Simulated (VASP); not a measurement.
ThIr2: electric field gradients with PBE

Crystal: ThIr2.

```
Th Ir
1.0
     0.00000    3.82100    3.82100
     3.82100    0.00000    3.82100
     3.82100    3.82100    0.00000
Th Ir
2 4
Direct
  0.50000 0.50000 0.50000
  0.75000 0.75000 0.75000
  0.12500 0.12500 0.12500
  0.62500 0.12500 0.12500
  0.12500 0.12500 0.62500
  0.12500 0.62500 0.12500
```

```json
{"Program": "VASP 6.6.1", "Task": "electric field gradients", "Functional": "PBE", "Potentials or basis": "VASP PAW PBE potentials, release 64 (Th, Ir)", "Cutoff": "520 eV", "k mesh": "7 × 7 × 7", "Occupations": "fermi-dirac, width 0.03 eV", "Spin": "no spin polarisation", "Dipole correction": "no", "Further INCAR settings": "ALGO = Normal; EDIFF = 1e-08; NBANDS = 39"}
```

- Pressure: 6.0 GPa
- Band gap on the k mesh: none (metal or under the smearing width)

Levels at points of the mesh, in eV from the Fermi level:
```tsv
k point	band 28	band 29	band 30	band 31	band 32	band 33
(0.00, 0.00, 0.00)	-0.93	0.36	0.36	0.36	0.44	1.65
```

Electric field gradients, principal values (V/Å²):
```csv
atom,Vxx,Vyy,Vzz
1 Th,-0.001,-0.001,0.001
2 Th,-0.001,-0.001,0.001
3 Ir,137.788,137.788,-275.577
4 Ir,137.788,137.789,-275.577
5 Ir,137.788,137.789,-275.577
6 Ir,137.788,137.789,-275.577
```

It took 94 s on 1 thread of AMD EPYC 9R45 96-Core Processor (Zen 5), with other jobs on the host, peak memory 0.26 GiB.

Caveat: spin-orbit coupling is left out, which moves the levels of the heavy elements.
